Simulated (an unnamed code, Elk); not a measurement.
# Core levels of TmPd

```
Tm Pd
1.0
     3.43700    0.00000    0.00000
     0.00000    3.43700    0.00000
     0.00000    0.00000    3.43700
Tm Pd
1 1
Direct
  0.50000 0.50000 0.50000
  0.00000 0.00000 0.00000
```

Atoms are numbered in the order listed.

The cell comes from COD entry 1523877, which wasn't checked; take it as a given geometry.

Where the f shell is localised, expect the real compound to differ from this run without U.

Runs of this kind can end on a higher state of the open shell or of the magnetic order, so this needn't be the ground state of the method.

Computed with DFT, PBE, all-electron APW+lo, Dirac cores, scalar-relativistic bands in Elk 11.2.3 with local patches.

Settings: a Γ-centred 8×8×8 k mesh, Fermi–Dirac smearing of 0.0544 eV, R·Kmax = 8 on the mean sphere radius, lmax = 10, spin-polarised from start moments Tm1 up, ending with a cell moment of 1.40 μB; the unnamed code's LAPW agrees with Elk's plain run of this crystal in finding no gap and within 0.2 μB a magnetic atom in the moment (where the two part, Elk's levels and gaps are left out).

Levels are Kohn–Sham eigenvalues in eV below the Fermi level. Cores are solved by the Dirac equation on point nuclei, without Breit or QED terms; the bands are scalar-relativistic. These are initial-state values: measured binding energies are usually larger (except deep s levels of the heaviest atoms), while splittings and shifts carry over better.

Tm1 (sphere radius 2.69 bohr, 67.21 e inside): 1s 59218.0, 2s 9983.7, 2p1/2 9515.0, 2p3/2 8534.7, 3s 2242.8, 3p1/2 2036.7, 3p3/2 1829.72, 3d3/2 1478.63, 3d5/2 1433.41, 4s 440.52, 4p1/2 357.67, 4p3/2 310.89, 4d3/2 174.67, 4d5/2 166.15
Pd2 (sphere radius 2.50 bohr, 44.91 e inside): 1s 24152.6, 2s 3525.2, 2p1/2 3269.8, 2p3/2 3110.4, 3s 635.18, 3p1/2 534.37, 3p3/2 506.58, 3d3/2 328.16, 3d5/2 322.61

What are the spin–orbit splittings of the core shells of Pd2?

2p 159.4 eV, 3p 27.8 eV, 3d 5.6 eV.

Wall-clock times with 2 atoms in the input: unnamed code, 15 min on one thread (processor not recorded). Time covers all that its run computed. Some hosts were shared, so the times are rough. The unnamed code was a development build.
